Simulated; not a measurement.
The system is VO2.

```xyz
3
Lattice="2.5121 -1.5336 0.0000 2.5121 1.5336 0.0000 -1.5529 0.0000 4.8032" Properties=species:S:1:pos:R:3 pbc="T T T"
V     0.0000    0.0000    0.0000
O     0.0740    0.0000    3.8374
O     3.3972    0.0000    0.9658
```

The cell comes from a database or a generator and needn't be the stable form of this composition.

| Property | Result |
| --- | --- |
| Program | unnamed code |
| Task | relaxation of cell and atoms |
| Functional | RPBE |
| Dispersion | D4 |
| Potentials or basis | built-in PAW |
| Cutoff | 420 eV (not typed: the program's choice for these potentials) |
| k mesh | 10 × 10 × 6 |
| Occupations | fermi-dirac, width 0.05 eV |
| Spin | collinear spin, ferromagnetic start |
| Starting moments | [2.0, 0.0, 0.0] μB |

At the start: volume 12.34 Å³/atom.

Q: Where does the relaxation end?

A: It ends after 14 steps and the volume is 10.75 Å³/atom (-12.9 %); space group R-3m (No. 166, to 0.05 Å); moment 1.00 μB per cell.

Step by step:
```
step  energy change (eV)  largest force (eV/Å)  volume (Å³)
   1              0.0000                0.4367        37.01
   2             -0.0818                0.3404        34.31
   3             -0.1279                0.3392        31.43
   4             -0.1380                0.2097        32.47
   5             -0.1424                0.0230        32.51
   6             -0.1418                0.0100        32.75
   7             -0.1420                0.0015        32.72
   8             -0.1421                0.0006        32.70
   9             -0.1334                0.0014        32.70
  10             -0.1359                0.0020        32.27
  11             -0.1358                0.0005        32.31
  12             -0.1342                0.0004        32.31
  13             -0.1345                0.0007        32.25
  14             -0.1343                0.0007        32.25
```

Final structure:
```cif
data_structure
_symmetry_space_group_name_H-M 'P 1'
_symmetry_Int_Tables_number 1
_cell_length_a 2.8771
_cell_length_b 2.8771
_cell_length_c 4.7956
_cell_angle_alpha 107.440
_cell_angle_beta 107.440
_cell_angle_gamma 60.001
_cell_volume 32.25
loop_
_atom_site_label
_atom_site_type_symbol
_atom_site_fract_x
_atom_site_fract_y
_atom_site_fract_z
_atom_site_occupancy
V1 V 0.00000 0.00000 0.00000 1
O1 O 0.25976 0.25976 0.77909 1
O2 O 0.74024 0.74024 0.22091 1
```

Caveat: the plane-wave basis is chosen anew once the cell has moved, so the energies of steps on either side of that aren't comparable; the pressure holds a Pulay correction of +0.7 GPa for the finite cutoff; pairwise dispersion overbinds metals, which lowers pressure and volume; the PAW data sets come from PBE, with cores solved anew for the run's functional, which leaves a small shift of forces and pressure.

Time and hardware: the RPBE+D4 cell relaxation behind this (3 atoms in its input) needed 3.2 min (wall time) on 2 threads of Intel Xeon at 2.5 GHz (Skylake/Cascade Lake), with a peak memory of 0.51 GiB. The command was `dft run input.yaml --threads 2 --pin off --max-ram 5632MiB --backend cpu --events-out ev --progress --plain --runs-dir out`. The host was shared, and the program was a development build.
